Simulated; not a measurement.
# LuH2 (Fm-3m): settings compared

The runs below take LuH2 through relaxation of cell and atoms, with LDA, PBEsol, RPBE.

Everything below comes from runs of the program. Logs are shortened: lines on timing, memory, paths and dates and some standing lists are left out, and cuts for length are marked.

### Step 1. The crystal as given

Symmetry: Fm-3m, No. 225, cubic system. Conventional cell: a = 5.033 Å, b = 5.033 Å, c = 5.033 Å, α = 90.00°, β = 90.00°, γ = 90.00°. Lu (site symmetry m-3m) is surrounded by 8 H at 2.18 Å. H (site symmetry -43m) is surrounded by 4 Lu at 2.18 Å.

### Step 2. Relaxation of cell and atoms, LDA

The input, input.yaml:

```yaml
crystal:
  lattice:
    - [0.0, 2.5165, 2.5165]
    - [2.5165, 0.0, 2.5165]
    - [2.5165, 2.5165, 0.0]
  atoms:
    - { symbol: Lu, position: [0.0, 0.0, 0.0] }
    - { symbol: H, position: [0.75, 0.75, 0.75] }
    - { symbol: H, position: [0.25, 0.25, 0.25] }
hamiltonian:
  xc: lda
  pseudopotentials: { kind: paw }
kpoints:
  mp_grid: { grid: [9, 9, 9] }
scf:
  occupations: { method: fermi_dirac, width: 0.05 }
output:
  forces: true
  stress: true
relax:
  f_tol: 0.01
  max_steps: 40
  cell: { stress_tol: 0.05 }
```

Potentials or basis: built-in PAW.

The run is started by

```bash
$ dft run input.yaml --threads 2 --pin off --max-ram 5632MiB --backend cpu --events-out ev --progress --plain --runs-dir out
```

Log:

```text
Warning: RAYON_NUM_THREADS=2 ignored (pool sized by the plan → 2); use --threads N
Engine: dft, x86_64-unknown-linux-gnu
Pseudopotentials: kind: paw
Pseudopotential: Lu, paw, valence charge 25, recommended cutoff 420 eV (normal), Lu.paw
Pseudopotential: H, paw, valence charge 1, recommended cutoff 420 eV (normal), H.paw
Functional definition: SPW92
  exchange = slater_x
  correlation = pw_c
Crystal: 3 atoms, lattice volume = 31.873 Å³
Basis set: ecut = 420 eV, 609 PW (Γ)
Bands: 18, of which v1, the nominal top of the filled ones, is band 14 counted from 1 (13 counted from 0)
Symmetry: 48 space group operations
Space group: Fm-3m (ITA 225), of the structure as read, at distance tolerance 3.2e-5 Å
k-points: 35 of 729
Non-local potential: Lu, projectors of the file, l = 0: 3, l = 1: 2, l = 2: 2, l = 3: 3
Non-local potential: H, projectors of the file, l = 0: 2, l = 1: 1
PAW form: soft (Blöchl's): semilocal exchange-correlation on the pseudo side does not see the compensation charge
PAW frozen core: Lu, regenerated for the run's functional, and the local potential with it (the file was generated under x = pbe(κ = 0.804, μ = 0.2195149727645171), c = pbe(β = 0.06672455060314922))
PAW one-centre angular grid: Lu, 590 points (default); XC on 64 Gauss nodes
PAW one-centre angular grid: H, 110 points (default); XC on 64 Gauss nodes
Initial density: superposition of atomic densities (neutral atoms: chi_scale 0, normalization atom), corrected by the library's trained network
Initial wavefunctions: pseudopotential atomic-orbital guess
Functional: x = slater, c = lda
SCF iter   1: F=—  HF=-14526.471068 eV  |F-HF|=—  |Δ(HF+E_count)|=         —  Δρ=1.08e-2  dr2=2.62e-2  ethr=1.77e-3  ⟨swp⟩=5.2  Hψ=3565  notcnv=0
preconditioner: auto → Kerker (q_TF=auto, 2.654 Å⁻¹)  [metal: Δε(μ)=0.085 eV  Ē_g=14.313 eV  σ=0.050 eV  W_gap=0.35  n_scr=14 (ndim 8)  ℏωp=32.9 eV  f_vac=0.000  D(μ)=0.87/eV (n_scr^D=8)]
SCF iter   2: F=—  HF=-14526.462523 eV  |F-HF|=—  |Δ(HF+E_count)|=   8.55e-3  Δρ=6.00e-3  dr2=8.43e-3  ethr=9.69e-5  ⟨swp⟩=2.8  Hψ=1601  notcnv=0  defer=7
SCF iter   3: F=—  HF=-14526.462221 eV  |F-HF|=—  |Δ(HF+E_count)|=   3.02e-4  Δρ=2.88e-3  dr2=2.34e-3  ethr=3.12e-5  ⟨swp⟩=3.3  Hψ=1600  notcnv=0  defer=7
SCF iter   4: F=—  HF=-14526.459050 eV  |F-HF|=—  |Δ(HF+E_count)|=   3.17e-3  Δρ=7.62e-4  dr2=9.13e-5  ethr=8.67e-6  ⟨swp⟩=3.2  Hψ=1692  notcnv=0  defer=8
SCF iter   5: F=—  HF=-14526.459082 eV  |F-HF|=—  |Δ(HF+E_count)|=   3.20e-5  Δρ=1.46e-4  dr2=8.03e-6  ethr=3.38e-7  ⟨swp⟩=2.1  Hψ=1196  notcnv=0  defer=8
SCF iter   6: F=—  HF=-14526.459079 eV  |F-HF|=—  |Δ(HF+E_count)|=   2.64e-6  Δρ=4.82e-5  dr2=8.03e-7  ethr=2.97e-8  ⟨swp⟩=3.1  Hψ=1432  notcnv=0  defer=8
SCF iter   7: F=—  HF=-14526.459079 eV  |F-HF|=—  |Δ(HF+E_count)|=   1.02e-7  Δρ=2.98e-5  dr2=2.27e-7  ethr=2.98e-9  ⟨swp⟩=2.9  Hψ=1192  notcnv=0  defer=8
SCF iter   8: F=-14526.459079 eV  HF=-14526.459079 eV  |F-HF|=2.64e-10  |Δ(HF+E_count)|=   5.85e-8  Δρ=3.94e-6  dr2=2.15e-9  ethr=3.70e-10  ⟨swp⟩=6.1  Hψ=3055  notcnv=0
SCF 1 converged in 8 iterations: F = -14526.459079 eV  dr2 = 2.15e-9
[... 56 lines left out ...]
iter 1 solved again at ethr=3.01e-8 eV; its pass at ethr=3.10e-3 eV (dr2=8.14e-6 eV) is discarded
SCF iter   1: F=—  HF=-14526.509924 eV  |F-HF|=—  |Δ(HF+E_count)|=         —  Δρ=1.89e-4  dr2=1.14e-6  ethr=3.01e-8  ⟨swp⟩=5.3  Hψ=6375  notcnv=0
preconditioner: auto → Kerker (q_TF=auto, 2.687 Å⁻¹)  [metal: Δε(μ)=0.108 eV  Ē_g=14.449 eV  σ=0.050 eV  W_gap=0.41  n_scr=14 (ndim 8)  ℏωp=34.1 eV  f_vac=0.000  D(μ)=0.84/eV (n_scr^D=8)]
SCF iter   2: F=—  HF=-14526.509924 eV  |F-HF|=—  |Δ(HF+E_count)|=   9.05e-8  Δρ=1.09e-4  dr2=7.11e-7  ethr=4.21e-9  ⟨swp⟩=2.6  Hψ=1344  notcnv=0
SCF iter   3: F=—  HF=-14526.509924 eV  |F-HF|=—  |Δ(HF+E_count)|=   9.09e-8  Δρ=6.67e-5  dr2=1.56e-7  ethr=2.63e-9  ⟨swp⟩=2.3  Hψ=1204  notcnv=0
SCF iter   4: F=—  HF=-14526.509924 eV  |F-HF|=—  |Δ(HF+E_count)|=   1.37e-7  Δρ=2.74e-5  dr2=2.71e-8  ethr=5.78e-10  ⟨swp⟩=2.0  Hψ=992  notcnv=0
SCF iter   5: F=—  HF=-14526.509924 eV  |F-HF|=—  |Δ(HF+E_count)|=   3.13e-8  Δρ=6.63e-6  dr2=1.39e-9  ethr=1.00e-10  ⟨swp⟩=2.0  Hψ=1097  notcnv=0
SCF iter   6: F=—  HF=-14526.509924 eV  |F-HF|=—  |Δ(HF+E_count)|=   2.23e-9  Δρ=1.11e-6  dr2=4.80e-11  ethr=5.14e-12  ⟨swp⟩=2.1  Hψ=1014  notcnv=0
SCF iter   7: F=-14526.509924 eV  HF=-14526.509924 eV  |F-HF|=7.28e-12  |Δ(HF+E_count)|=  6.18e-11  Δρ=1.08e-7  dr2=1.78e-12  ethr=1.00e-12  ⟨swp⟩=7.7  Hψ=3678  notcnv=0
SCF 6 converged in 7 iterations: F = -14526.509924 eV  dr2 = 1.78e-12
relax step   6: F+E_penalty+E_count = -14526.50992410 eV  Δ(F+E_penalty+E_count) = +1.865e-3 eV  max|allowed force component| = 3.253e-19 eV/Å  Δτ_max = 0.0000 Å  P = -0.029 GPa  Ω = 29.605 Å³  stress off target by 2.92e-2 GPa  SCF on the basis re-selected at this cell (its energy is not comparable with the rows above)  (7 SCF iters)
basis re-selected at this cell: Δ(F+E_penalty+E_count) = +1.865e-3 eV, ΔP = -0.031 GPa vs the last step (what re-selecting the basis moved, of the pressure what is left beyond the Pulay correction that the steps carried, after the strain that the cell walked since its last selection, with what the two solves' SCF thresholds leave and, on support functions, any second-order correction that the steps lacked; it is no measure of the basis error at this ecutwfc). This SCF's stress stands 2.92e-2 GPa from its target on what of the cell is left free (relax.cell.stress_tol is 5.00e-2 GPa) and its largest allowed force component is 3.25e-19 eV/Å (relax.f_tol is 1.00e-2 eV/Å): within both
SCF converged after 7 iterations
Free energy (F): -14526.509924 eV
Harris-Foulkes:  -14526.509924 eV  (|F-HF|=7.28e-12)
Internal energy: -14526.503251 eV  (E = F + TS)
E sigma→0 (E₀):  -14526.506588 eV
Entropy (-TS):   -0.006673 eV (-2.224 meV/atom)
Fermi energy:    14.018958 eV
--- Per-component energies (eV) ---
  E_band       = 19.873045
  E_kinetic    = 451.649065
  E_local      = -6640.273196  (includes V_loc(G=0)·N_el)
  E_nonlocal   = 588.902818
  E_hartree    = 2780.362188
  E_xc         = -236.742779
  E_vxc        = -284.471777  (∫ρ·V_xc dr)
  E_paw        = -7137.159239  (= ΣΔE_a)
  E_vpaw       = 343.344113  (= ΣTr[D̂ρ^β])
  E_aug_tail   = -0.002317  (compensation charges beyond the density's cutoff)
  E_ewald      = -4335.558427
  E_core_change = 2.318635  (= ΣΔE_core)
  E_smearing   = -0.006673  (= −TS)
  E_closure    = -0.000000  (closes the sum)
  Σ components = -14526.509924   (vs F -14526.509924, Δ=0.00e0)
--- Forces (eV/Å), atoms counted from 1 ---
  atom   1  Lu     0.00000000    -0.00000000    -0.00000000
  atom   2  H      0.00000000    -0.00000000    -0.00000000
  atom   3  H     -0.00000000     0.00000000    -0.00000000
  max |Σ_I F_I| component: 2.17e-19 eV/Å
--- Stress (GPa, compression-positive) ---
       -0.029155      -0.000000       0.000000
       -0.000000      -0.029155       0.000000
        0.000000      -0.000000      -0.029155
  P = ⅓ Tr σ = -0.0292 GPa (-0.292 kbar)
--- Relaxed structure (5 steps of the walk, 4 accepted, 1 SCFs on fresh bases) ---
  F+E_penalty+E_count = -14526.50992410 eV   max|allowed force component| = 3.253e-19 eV/Å   (the final SCF, on the basis selected at the relaxed cell)
  cell:  # Å, volume = 29.6047 Å³
    - [6.767291007383043e-35, 2.455331139131155, 2.455331139131155]
    - [2.455331139131155, -1.512688598459465e-35, 2.455331139131155]
    - [2.455331139131155, 2.455331139131155, -2.993531069326159e-34]
  atoms:
    - { symbol: Lu, position: [-7.417133979739763e-36, 9.53004984710296e-36, 1.0290798172474505e-36] }
    - { symbol: H, position: [0.7500000000000001, 0.7500000000000001, 0.7500000000000001] }
    - { symbol: H, position: [0.25, 0.25, 0.25] }
```

Run time: 3.4 s. Hardware: 2 threads of Intel Xeon Platinum 8488C (Sapphire Rapids), shared host; peak memory 0.35 GiB.

What came out:

```
Free energy                            : -14526.5099 eV
Relaxed volume                         : 9.87 Å³/atom
Relaxed cell                           : a = 3.472 Å, b = 3.472 Å, c = 3.472 Å, α = 60.00°, β = 60.00°, γ = 60.00°
Space group after relaxing (to 0.05 Å) : Fm-3m (No. 225)
Energy gained by relaxing              : 16.9 meV/atom
Ionic steps                            : 5
Pressure after relaxing                : 0.0 GPa
```

Step by step:
```
step  energy change (eV)  largest force (eV/Å)  volume (Å³)
   1              0.0000                0.0000        31.87
   2             -0.0519                0.0000        29.83
   3             -0.0527                0.0000        29.58
   4             -0.0527                0.0000        29.60
   5             -0.0508                0.0000        29.60
```

Final structure:
```yaml
crystal:
  lattice:
    - [0.00000, 2.45533, 2.45533]
    - [2.45533, 0.00000, 2.45533]
    - [2.45533, 2.45533, 0.00000]
  atoms:
    - { symbol: Lu, position: [0.00000, 0.00000, 0.00000] }
    - { symbol: H, position: [0.75000, 0.75000, 0.75000] }
    - { symbol: H, position: [0.25000, 0.25000, 0.25000] }
```

Caveat: the plane-wave basis is chosen anew once the cell has moved, so the energies of steps on either side of that aren't comparable; the PAW data sets come from PBE, with cores solved anew for the run's functional, which leaves a small shift of forces and pressure. LDA usually gives volumes a few per cent too small.

### Step 3. Relaxation of cell and atoms, PBEsol

input.yaml, as its differences from that of step 2:

```diff
@@ -10,3 +10,3 @@
 hamiltonian:
-  xc: lda
+  xc: pbesol
   pseudopotentials: { kind: paw }
```

Potentials or basis: built-in PAW.

The run is started by

```bash
$ dft run input.yaml --threads 2 --pin off --max-ram 5632MiB --backend cpu --events-out ev --progress --plain --runs-dir out
```

It took 2.8 s on 2 threads of Intel Xeon Platinum 8488C (Sapphire Rapids), shared host; peak memory 0.35 GiB.

Results (log left out):

```
Free energy                            : -14644.9476 eV
Relaxed volume                         : 10.16 Å³/atom
Relaxed cell                           : a = 3.507 Å, b = 3.507 Å, c = 3.507 Å, α = 60.00°, β = 60.00°, γ = 60.00°
Space group after relaxing (to 0.05 Å) : Fm-3m (No. 225)
Energy gained by relaxing              : 6.1 meV/atom
Ionic steps                            : 4
Pressure after relaxing                : 0.0 GPa
```

Step by step:
```tsv
step	energy change (eV)	largest force (eV/Å)	volume (Å³)
1	0.0000	0.0000	31.87
2	-0.0190	0.0000	30.64
3	-0.0195	0.0000	30.49
4	-0.0182	0.0000	30.49
```

Final structure:
```
Lu H
1.0
     0.00000    2.47951    2.47951
     2.47951    0.00000    2.47951
     2.47951    2.47951    0.00000
Lu H
1 2
Cartesian
  0.0000 0.0000 0.0000
  3.7193 3.7193 3.7193
  1.2398 1.2398 1.2398
```

Caveat: the plane-wave basis is chosen anew once the cell has moved, so the energies of steps on either side of that aren't comparable; the PAW data sets come from PBE, with cores solved anew for the run's functional, which leaves a small shift of forces and pressure. The run has no spin-orbit coupling, so splittings on Lu are missing.

### Step 4. Relaxation of cell and atoms, RPBE

input.yaml, as its differences from that of step 3:

```diff
@@ -10,3 +10,3 @@
 hamiltonian:
-  xc: pbesol
+  xc: rpbe
   pseudopotentials: { kind: paw }
```

The run is started by

```bash
$ dft run input.yaml --threads 2 --pin off --max-ram 5632MiB --backend cpu --events-out ev --progress --plain --runs-dir out
```

Run time: 2.7 s. Hardware: 2 threads of Intel Xeon Platinum 8488C (Sapphire Rapids), shared host; peak memory 0.35 GiB.

The run converged. Its results:

```
Free energy                            : -14778.4961 eV
Relaxed volume                         : 10.83 Å³/atom
Relaxed cell                           : a = 3.582 Å, b = 3.582 Å, c = 3.582 Å, α = 60.00°, β = 60.00°, γ = 60.00°
Space group after relaxing (to 0.05 Å) : Fm-3m (No. 225)
Energy gained by relaxing              : 1.1 meV/atom
Ionic steps                            : 4
Pressure after relaxing                : 0.0 GPa
```

The path:
```tsv
step	energy change (eV)	largest force (eV/Å)	volume (Å³)
1	0.0000	0.0000	31.87
2	-0.0027	0.0000	32.54
3	-0.0027	0.0000	32.50
4	-0.0034	0.0000	32.50
```

Final structure:
```cif
data_structure
_symmetry_space_group_name_H-M 'P 1'
_symmetry_Int_Tables_number 1
_cell_length_a 3.5822
_cell_length_b 3.5822
_cell_length_c 3.5822
_cell_angle_alpha 60.000
_cell_angle_beta 60.000
_cell_angle_gamma 60.000
_cell_volume 32.50
loop_
_atom_site_label
_atom_site_type_symbol
_atom_site_fract_x
_atom_site_fract_y
_atom_site_fract_z
_atom_site_occupancy
Lu1 Lu 0.00000 0.00000 0.00000 1
H1 H 0.75000 0.75000 0.75000 1
H2 H 0.25000 0.25000 0.25000 1
```

Caveat: the plane-wave basis is chosen anew once the cell has moved, so the energies of steps on either side of that aren't comparable; the PAW data sets come from PBE, with cores solved anew for the run's functional, which leaves a small shift of forces and pressure. Zero-point motion and thermal expansion aren't in these numbers.

### Step 5. Summary

| level | pressure (GPa) | relaxed volume (Å³/atom) |
| --- | --- | --- |
| LDA | 0.0 | 9.87 |
| PBEsol | 0.0 | 10.16 |
| RPBE | 0.0 | 10.83 |

Alike in all rows: task relaxation of cell and atoms; potentials or basis built-in PAW; no spin polarisation; cell relaxed; k mesh 9 × 9 × 9; cutoff (eV) 420; smearing fermi-dirac 0.05 eV.

Caveats: the plane-wave basis is chosen anew once the cell has moved, so the energies of steps on either side of that aren't comparable; the PAW data sets come from PBE, with cores solved anew for the run's functional, which leaves a small shift of forces and pressure.

Total energies depend on the potentials used, so only differences within one code and one set of settings carry meaning.
